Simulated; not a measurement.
Crystal: CaNi2.

```
CELL_PARAMETERS angstrom
0.00000 3.56266 3.56266
3.56266 0.00000 3.56266
3.56266 3.56266 0.00000
ATOMIC_POSITIONS crystal
Ni 0.12500 0.12500 0.62500
Ni 0.12500 0.62500 0.12500
Ni 0.62500 0.12500 0.12500
Ni 0.12500 0.12500 0.12500
Ca 0.75000 0.75000 0.75000
Ca 0.50000 0.50000 0.50000
```

The cell is a database's computed one.

| Item | Value |
| --- | --- |
| Program | unnamed code |
| Task | relaxation of cell and atoms |
| Functional | BLYP |
| Potentials or basis | built-in PAW |
| Cutoff | 420 eV (not typed: the program's choice for these potentials) |
| k mesh | 7 × 7 × 7 |
| Occupations | fermi-dirac, width 0.05 eV |
| Spin | collinear spin, ferromagnetic start |
| Starting moments | [1.0, 1.0, 1.0, 1.0, 0.0, 0.0] μB |

At the start: volume 15.07 Å³/atom.

Question: Where does the relaxation end?

Answer: It ends after 7 steps and the volume is 16.20 Å³/atom (+7.5 %); space group Fd-3m (No. 227, to 0.05 Å); moment 0.00 μB per cell.

The path:
```csv
step,energy change (eV),largest force (eV/Å),volume (Å³)
1,0.0000,0.0000,90.44
2,-0.1333,0.0000,96.00
3,-0.1366,0.0000,97.01
4,-0.1366,0.0000,97.12
5,-0.1389,0.0000,97.12
6,-0.1389,0.0000,97.18
7,-0.1389,0.0000,97.18
```

Final structure:
```
Ni Ca
1.0
     0.00000    3.64912    3.64912
     3.64912    0.00000    3.64912
     3.64912    3.64912    0.00000
Ni Ca
4 2
Direct
  0.12500 0.12500 0.62500
  0.12500 0.62500 0.12500
  0.62500 0.12500 0.12500
  0.12500 0.12500 0.12500
  0.75000 0.75000 0.75000
  0.50000 0.50000 0.50000
```

Caveat: the plane-wave basis is chosen anew once the cell has moved, so the energies of steps on either side of that aren't comparable; the PAW data sets come from PBE, with cores solved anew for the run's functional, which leaves a small shift of forces and pressure; the starting moments weren't kept.

Time and hardware: the BLYP cell relaxation behind this (6 atoms in its input) took 2.1 min on 2 threads of Intel Xeon at 2.5 GHz (Skylake/Cascade Lake), with a peak memory of 0.55 GiB. Launch command: `dft run input.yaml --threads 2 --pin off --max-ram 5632MiB --backend cpu --events-out ev --progress --plain --runs-dir out`. The host was shared with other jobs. The program was a development build.
